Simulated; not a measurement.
From the elastic tensor of Cr2C to moduli and sound speeds

The calculation used DFT PBE, scalar-relativistic, plane waves, PAW. Plane waves to 420 eV; Γ-centred k mesh 18×18×12; Fermi-Dirac smearing of 0.15 eV. No spin polarisation.

Space group P-3m1 (No. 164), trigonal, a = 2.829 Å, c = 4.268 Å. Around Cr lie 3 C at 1.95 Å and 12 Cr at 2.68–2.83 Å; C is surrounded by 6 Cr at 1.95 Å.

It was relaxed at this level from a Materials Project cell. In a metal, frequencies and elastic constants depend on the k mesh and the smearing, soft modes and shear constants most.

Relaxed-ion constants (GPa, on the Cartesian axes of the calculation):
```
472.7 108.2 144.4 -12.0   0.0   0.0
108.2 472.7 144.4  12.0   0.0   0.0
144.5 144.5 454.5   0.0   0.0   0.0
-12.0  12.0   0.0 108.9   0.0   0.0
  0.0   0.0   0.0   0.0 108.9 -12.0
  0.0   0.0   0.0   0.0 -12.0 182.2
```

Density 6.514 g/cm³; 3 atoms in 29.57 Å³.

With S = C⁻¹: B_V = (C11+C22+C33+2(C12+C13+C23))/9, G_V = (C11+C22+C33−C12−C13−C23+3(C44+C55+C66))/15, 1/B_R = S11+S22+S33+2(S12+S13+S23), 15/G_R = 4(S11+S22+S33−S12−S13−S23)+3(S44+S55+S66); Hill is their mean. Then v_l = √((B+4G/3)/ρ), v_t = √(G/ρ), v_m = [(2/v_t³+1/v_l³)/3]^(−1/3) and Θ = (ħ/k_B)·v_m·(6π²n/V)^(1/3) for n atoms in the volume V; E = 9BG/(3B+G), ν = (3B−2G)/(2(3B+G)) and A^U = 5G_V/G_R + B_V/B_R − 6.

```json
{"Bulk modulus, Voigt / Reuss / Hill": "243.8 / 243.7 / 243.8 GPa", "Shear modulus, Voigt / Reuss / Hill": "146.9 / 138.4 / 142.6 GPa", "Young's modulus": "358 GPa", "Poisson ratio": "0.255", "Pugh ratio B/G": "1.71 (under 1.75, the rule of thumb for brittle)", "Universal anisotropy index": "0.31", "Longitudinal and transverse sound speeds": "8162 and 4679 m/s", "Debye temperature from the mean sound speed": "722 K"}
```

Run time: the PBE elastic-constant run behind this (3 atoms in its input) took 20 min of wall time on one thread of AMD EPYC (Zen 3), with a peak memory of 0.94 GiB. Launch command: `dft run input.yaml --threads 1 --pin off --max-ram 2560MiB --backend cpu --events-out ev --progress --plain --runs-dir out`. The host was shared, and the program was a development build.
